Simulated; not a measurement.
**Field gradients at the nuclei in Cu3Ag3P2S8**

The cell is a computed structure from the Materials Project (it need not be an observed phase), atoms as given.

```
Cu Ag P S
1.0
     6.26055    0.00000    0.00000
     0.05278    6.35102    0.00000
     0.04703    0.06125    7.69905
Cu Ag P S
3 3 2 8
Direct
  0.50513 0.68050 0.74971
  0.50383 0.69855 0.25137
  0.01440 0.32846 0.74987
  0.02138 0.31251 0.24471
  0.01338 0.84040 0.50425
  0.49802 0.13677 0.99550
  0.50683 0.18751 0.50546
  0.99334 0.81433 0.99578
  0.41314 0.87170 0.50341
  0.90316 0.12504 0.97933
  0.83243 0.20313 0.51839
  0.32500 0.77450 0.99938
  0.87072 0.65743 0.78230
  0.86680 0.68687 0.21972
  0.37499 0.34072 0.71972
  0.41344 0.34158 0.28111
```

Atom numbers follow the list; atoms alike are taken as one site, whose name carries the number of the first.

All values are calculated (DFT, r2SCAN, plane waves and PAW (field gradients read without the response of the frozen cores, which leaves them typically 4 to 6 % off), scalar-relativistic, 500 eV cutoff, Γ-centred 5×5×4 k-points, Fermi–Dirac smearing 0.02 eV), not measured.

C_Q = eQV_zz/h, which is 24.18 MHz for Q = 1 b and V_zz = 10²¹ V/m²; η = (V_xx − V_yy)/V_zz. Directions are in the Cartesian axes of the cell vectors above, for the atom listed; none is given where the gradient is under 0.02 or η is above 0.95.

```json
{"site": "Cu1", "first atom": "1", "first shell": "4 S at 2.30–2.33 Å", "V_zz (10²¹ V/m²)": "2.10", "η": "0.85", "direction of V_zz (x, y, z)": "-0.06 0.62 0.78"}
{"site": "Cu2", "first atom": "2", "first shell": "4 S at 2.28–2.35 Å", "V_zz (10²¹ V/m²)": "2.13", "η": "0.67", "direction of V_zz (x, y, z)": "0.03 -0.68 0.73"}
{"site": "Cu3", "first atom": "3", "first shell": "4 S at 2.27–2.29 Å", "V_zz (10²¹ V/m²)": "2.58", "η": "0.74", "direction of V_zz (x, y, z)": "0.16 0.47 0.87"}
{"site": "Ag4", "first atom": "4", "first shell": "4 S at 2.48–2.57 Å", "V_zz (10²¹ V/m²)": "4.34", "η": "0.55", "direction of V_zz (x, y, z)": "-0.02 0.77 -0.64"}
{"site": "Ag5", "first atom": "5", "first shell": "4 S at 2.51–2.59 Å", "V_zz (10²¹ V/m²)": "4.29", "η": "0.14", "direction of V_zz (x, y, z)": "0.18 0.98 0.07"}
{"site": "Ag6", "first atom": "6", "first shell": "4 S at 2.54–2.61 Å", "V_zz (10²¹ V/m²)": "3.60", "η": "0.41", "direction of V_zz (x, y, z)": "-0.42 0.90 0.11"}
{"site": "P7", "first atom": "7", "first shell": "4 S at 2.04–2.09 Å", "V_zz (10²¹ V/m²)": "0.47", "η": "0.65", "direction of V_zz (x, y, z)": "0.05 0.99 0.10"}
{"site": "P8", "first atom": "8", "first shell": "4 S at 2.05–2.09 Å", "V_zz (10²¹ V/m²)": "0.67", "η": "0.45", "direction of V_zz (x, y, z)": "0.98 0.08 0.19"}
{"site": "S9", "first atom": "9", "first shell": "1 P at 2.09 Å, 2 Cu at 2.30–2.32 Å, 1 Ag at 2.51 Å", "V_zz (10²¹ V/m²)": "17.28", "η": "0.07", "direction of V_zz (x, y, z)": "0.28 0.96 0.01"}
{"site": "S10", "first atom": "10", "first shell": "1 P at 2.05 Å, 1 Cu at 2.29 Å, 2 Ag at 2.49–2.54 Å", "V_zz (10²¹ V/m²)": "16.83", "η": "0.11", "direction of V_zz (x, y, z)": "-0.29 0.96 -0.03"}
{"site": "S11", "first atom": "11", "first shell": "1 P at 2.04 Å, 1 Cu at 2.27 Å, 1 Ag at 2.51 Å; also 1 Ag at 2.56 Å", "V_zz (10²¹ V/m²)": "18.32", "η": "0.14", "direction of V_zz (x, y, z)": "1.00 0.04 0.01"}
{"site": "S12", "first atom": "12", "first shell": "1 P at 2.09 Å, 2 Cu at 2.29–2.30 Å, 1 Ag at 2.55 Å", "V_zz (10²¹ V/m²)": "18.12", "η": "0.15", "direction of V_zz (x, y, z)": "1.00 -0.09 0.02"}
{"site": "S13", "first atom": "13", "first shell": "1 P at 2.08 Å, 2 Cu at 2.28–2.31 Å, 1 Ag at 2.59 Å", "V_zz (10²¹ V/m²)": "16.81", "η": "0.12", "direction of V_zz (x, y, z)": "0.39 0.48 0.79"}
{"site": "S14", "first atom": "14", "first shell": "1 P at 2.06 Å, 1 Cu at 2.28 Å, 1 Ag at 2.57 Å; also 1 Ag at 2.58 Å", "V_zz (10²¹ V/m²)": "16.94", "η": "0.15", "direction of V_zz (x, y, z)": "-0.39 -0.38 0.84"}
{"site": "S15", "first atom": "15", "first shell": "1 P at 2.08 Å, 2 Cu at 2.27–2.33 Å, 1 Ag at 2.60 Å", "V_zz (10²¹ V/m²)": "16.88", "η": "0.10", "direction of V_zz (x, y, z)": "-0.37 0.49 0.79"}
{"site": "S16", "first atom": "16", "first shell": "1 P at 2.06 Å, 1 Cu at 2.35 Å, 1 Ag at 2.48 Å; also 1 Ag at 2.61 Å", "V_zz (10²¹ V/m²)": "17.02", "η": "0.18", "direction of V_zz (x, y, z)": "0.27 -0.48 0.83"}
```

At S9, S10, S11, S12, S13 and S14 and others V_zz points along its shortest bond, to P (within 3°) in each case.

Without spin–orbit coupling (the program notes it for Ag) the gradients can shift by some per cent, and by up to a factor of two, as the program warns.

The run took 5 min of wall time (4.7 min of CPU time) and 1.9 GiB at its peak, on 1 thread of Intel Xeon 6975P-C (Granite Rapids) (x86_64; 16 cores open to the job, memory cap 3.0 GiB, no GPU), a shared host with a load of 1.6 a core.
